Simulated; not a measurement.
Computed with DFT PBE, scalar-relativistic, plane waves, PAW. All cells share a 420 eV cutoff and Γ-centred k meshes spaced at most about 0.3 Å⁻¹ (about 0.25 or finer for metals, 2π included). No spin polarisation.

Each guess is relaxed in cell and atoms at zero pressure, on a coarse mesh first where it starts far from rest and then on a converged one. The steps can't lower the symmetry of the start, but it can rise. Energies are static (0 K, no zero-point motion).

This guess for Si2W isn't its lowest structure:

```cif
data_structure
_symmetry_space_group_name_H-M 'Fm-3m'
_symmetry_Int_Tables_number 225
_cell_length_a 5.6092
_cell_length_b 5.6092
_cell_length_c 5.6092
_cell_angle_alpha 90.000
_cell_angle_beta 90.000
_cell_angle_gamma 90.000
_cell_volume 176.48
loop_
_atom_site_label
_atom_site_type_symbol
_atom_site_symmetry_multiplicity
_atom_site_Wyckoff_symbol
_atom_site_fract_x
_atom_site_fract_y
_atom_site_fract_z
_atom_site_occupancy
Si1 Si 8 c 0.25000 0.75000 0.75000 1
W1 W 4 a 0.00000 0.00000 0.00000 1
```

Q: Where does the relaxation end?

A: Fm-3m at 14.7 Å³/atom → Fm-3m (anti-fluorite type) at 17.0 Å³/atom. Conventional cell: a = 5.890 Å. Si is surrounded by 4 W at 2.55 Å and 6 Si at 2.95 Å; W is surrounded by 8 Si at 2.55 Å.

Space group Fm-3m (No. 225). a = 5.890 Å, b = 5.890 Å, c = 5.890 Å, α = 90.00°, β = 90.00°, γ = 90.00°
```tsv
atom	site	symmetry	x	y	z
Si	8c	-43m	0.2500	0.7500	0.7500
W	4a	m-3m	0.0000	0.0000	0.0000
```

Q: Compare it with the lowest Si2W structure at this level.

A: It lies 0.86 eV/atom above the lowest of the 9 forms computed, a structure that the Crystallography Open Database (COD) lists. Space group I4/mmm (No. 139), tetragonal, a = 3.229 Å, c = 7.867 Å. Si is surrounded by 5 Si at 2.60–2.64 Å, 5 W at 2.63 Å and 4 Si at 3.23 Å; W has 10 Si at 2.63 Å and 4 W at 3.23 Å. That form has 13.7 Å³/atom and no gap on its mesh, nor has the guess's end. Counting Si atoms around W (those within 1.25 times the shortest such distance or 1.15 times the sum of covalent radii), the guess's end has W 8 and the lowest form has W 10.

Spin–orbit coupling, which can matter for W, is left out. Some candidate types were left out of the draw beforehand, so a known form may be missing.

Relaxation only expands the cubic guess and leaves it far from competitive with the tetragonal form, which is the MoSi2-type structure known for tungsten disilicide. The cubic W–Si contacts are actually the shorter ones, 2.55 against 2.63 Å, as expected when each W shares its bonding among 8 rather than 10 Si. The penalty therefore doesn't come from stretched W–Si bonds. More likely, the open fluorite-type framework gives up too much other bonding: its Si atoms are 2.95 Å apart, whereas the denser tetragonal form brings them to 2.60–2.64 Å, still long for a full single bond but close enough for appreciable overlap.

Electron count probably matters too. Fluorite-type disilicides are typical of cobalt and nickel, whose extra d electrons suit that framework, while molybdenum and tungsten favour the tetragonal arrangement, where metal d–Si p hybridisation tends to open a pseudogap near the Fermi level. The energy gap argues against the cubic form as a ground state, but doesn't establish whether it is a local minimum.
